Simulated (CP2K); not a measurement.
**HfTe2 in CP2K: the effect of functional**

The system is HfTe2.

```
CELL_PARAMETERS angstrom
3.99240 0.00000 0.00000
-1.99620 3.45752 0.00000
0.00000 0.00000 7.03236
ATOMIC_POSITIONS crystal
Hf 0.00000 0.00000 0.00000
Te 0.66667 0.33333 0.75270
Te 0.33333 0.66667 0.24730
```

The cell is a database's computed one.

Alike in all runs:

| Item | Value |
| --- | --- |
| Program | CP2K 2026.2 |
| Task | atomic charges |
| Potentials or basis | POTENTIAL_UZH Hf GTH-PBE-q12, Te GTH-PBE-q6; TZVP-MOLOPT-PBE-GTH basis |
| Density cutoff | 9184 eV |
| k mesh | 8 × 8 × 4 |
| Occupations | fermi-dirac, width 0.05 eV |
| Spin | no spin polarisation |

```csv
functional,pressure (GPa),largest force (eV/Å)
LDA,-1.8,0.13
PBEsol,-1.0,0.18
HLE16,-7.7,1.60
rev-vdW-DF2,0.2,0.33
AM05,?,?
M06-L,0.6,0.45
```

**Question.** What does the run with functional AM05 give?

**Answer.** Pressure -0.7 GPa; largest force 0.13 eV/Å.

Caveats: the potentials were made for another functional, which shifts forces and pressure; the basis of atomic orbitals isn't converged, which shifts pressures, moduli and gaps; this functional lacks dispersion, which binds the layers, so the pressure and a relaxed spacing across them are unreliable (some runs); the potentials were made for a functional far from this one (some runs).

Runs at the PBE level aren't shown here.

Time and hardware: 6 timed runs behind this (inputs of 3 atoms) took 22 to 58 s of wall time each (median 26 s), on one thread of Arm Neoverse V2. Launch command: `OMP_NUM_THREADS=1 cp2k.psmp -i hfte2_charges.inp -o hfte2_charges.out`. The hosts were shared with other jobs, which can slow a run.
